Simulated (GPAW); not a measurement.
A run of GPAW 26.7.0 is set up as follows.

The input run.py:

```python
from ase import Atoms
from ase.dft.bandgap import bandgap
from ase.io import write
from ase.units import GPa
from gpaw import GPAW, PW

atoms = Atoms(['P', 'Al'],
              cell=[[0.0, 2.7255, 2.7255],
                    [2.7255, 0.0, 2.7255],
                    [2.7255, 2.7255, 0.0]],
              scaled_positions=[[0.75, 0.75, 0.75],
                                [0.0, 0.0, 0.0]],
              pbc=True)

calc = GPAW(mode=PW(600),
            xc='PBE',
            kpts={'size': (8, 8, 8), 'gamma': True},
            occupations={'name': 'fermi-dirac', 'width': 0.05},
            nbands=11,
            convergence={'density': 1e-05, 'energy': 1e-05},
            maxiter=150,
            txt='gpaw.txt')
atoms.calc = calc
energy = atoms.get_potential_energy()
forces = atoms.get_forces()
stress = atoms.get_stress()
calc.write('gs.gpw')
write('result.traj', atoms)
print(f'Energy: {energy:.6f} eV')
print('Forces (eV/A):')
print(forces.round(4))
print('Stress (GPa):', (stress / GPa).round(3))
print('Fermi level:', round(calc.get_fermi_level(), 4), 'eV')
print(f'Gap: {bandgap(calc)[0]:.4f} eV, direct: {bandgap(calc, direct=True)[0]:.4f} eV')
```

Potentials or basis: GPAW PAW data sets (gpaw-data 1.2.1), pw.

Launch:

```bash
$ OMP_NUM_THREADS=1 python run.py
```

(1) What does it give for the band gap on the k mesh?

(2) Predict the pressure.

## Answers

(1) 1.57 eV, indirect (least direct gap 3.34 eV).

(2) 3.0 GPa.

**Experimental background.**

A printed reference work, data compilation reports, for a bulk crystal of AlP at 4.2 K: band gap 2.505 eV (indirect).

Against the measured gap of AlP, 2.505 eV (indirect; 4.2 K; a printed reference work, data compilation), the calculated 1.57 eV is off by -0.94 eV. The value is that of PBE on a finite k mesh, which can miss the band edges, without temperature or zero-point motion. Semilocal functionals fall short of measured gaps as a rule.

The PBE single point behind this (2 atoms in its input) needed 12 s on one thread of Arm Neoverse V1. The host was shared with other jobs.
